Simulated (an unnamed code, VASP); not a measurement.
MgSi in VASP and in the unnamed code

INCAR

```
SYSTEM = MgSi
ALGO = Normal ; EDIFF = 1E-7
ENCUT = 520 ; GGA = PS
ISIF = 2 ; ISMEAR = -1
LASPH = .True. ; LCHARG = .False.
LREAL = .False. ; LWAVE = .False.
NBANDS = 14 ; NELM = 60
PREC = Accurate ; SIGMA = 0.05
```

Contents of KPOINTS:

```
k-points
0
Gamma
  9 9 6
  0 0 0
```

Contents of POSCAR:

```
MgSi
1.0
    5.2946254187     -1.4728579552      0.0000000000
    5.2946254187      1.4728579552      0.0000000000
   -1.6416126859      0.0000000000      4.4505557650
Si Mg
2 2
Direct
    0.3475170000      0.3475170000      0.1583690000
    0.6524830000      0.6524830000      0.8416310000
    0.1057930000      0.1057930000      0.3140480000
    0.8942070000      0.8942070000      0.6859520000
```

Contents of input.yaml:

```yaml
crystal:
  lattice:
    - [5.2946254187, -1.4728579552, 0.0]
    - [5.2946254187, 1.4728579552, 0.0]
    - [-1.6416126859, 0.0, 4.450555765]
  atoms:
    - { symbol: Si, position: [0.347517, 0.347517, 0.158369] }
    - { symbol: Si, position: [0.652483, 0.652483, 0.841631] }
    - { symbol: Mg, position: [0.105793, 0.105793, 0.314048] }
    - { symbol: Mg, position: [0.894207, 0.894207, 0.685952] }
hamiltonian:
  xc: pbesol
  pseudopotentials: { kind: paw }
kpoints:
  mp_grid: { grid: [9, 9, 6] }
scf:
  occupations: { method: fermi_dirac, width: 0.05 }
output:
  forces: true
  stress: true
  eigenvalues: true
  write_density: true
  write_potential: true
  elf: true
  volumetric_format: npy
```

Change from the starting cell: volume scaled by 0.98.

Alike in both runs: task single point; functional PBEsol; k mesh 9 × 9 × 6; occupations fermi-dirac, width 0.05 eV; no spin polarisation.

|  | VASP | unnamed code |
| --- | --- | --- |
| version | VASP 6.6.1 | unnamed code |
| potentials or method | VASP PAW PBE potentials, release 64 (Si, Mg) | unnamed-code PAW |
| plane-wave cutoff (eV) | 520 | 420 |
| valence electrons in the cell | 12 | 28 |

|  | VASP | unnamed code | unnamed code less VASP |
| --- | --- | --- | --- |
| gap on the k mesh at the Fermi level (eV) | none | none | - |
| pressure (GPa) | 0.4 | 0.4 | +0.03 |
| largest component of the traceless stress (GPa) | 3.33 | 3.29 | -0.039 |
| rms of the force components (eV/Å) | 0.054 | 0.056 | +0.0021 |

Atom by atom the forces differ by 0.002 eV/Å (rms over components). A gap of «none» marks a metal or a gap that the smearing closes. The functional is the same, so the differences come from potentials, cutoffs and numerics. The two sets of potentials don't hold the same shells in valence.

Caveats: the PAW data sets were made with another functional, which shifts forces and pressure a little (VASP); the PAW data sets come from PBE, with cores solved anew for the run's functional, which leaves a small shift of forces and pressure (unnamed code).

Time and hardware:

|  | VASP | unnamed code |
| --- | --- | --- |
| wall time | not given | 6.9 s |
| run on | 1 core | 1 thread |
| processor | Intel Xeon 6975P-C (Granite Rapids) | Intel Xeon at 2.3 GHz |
| launch command | `mpirun -np 1 vasp_std > vasp.out` | `dft run input.yaml --threads 1 --pin off --max-ram 3584MiB --backend cpu --events-out ev --progress --plain --runs-dir out` |

Each run was timed once on a host shared with other jobs, which can slow it. A time includes anything else that the run computed. The unnamed code was a development build. These times show the scale of the cost.
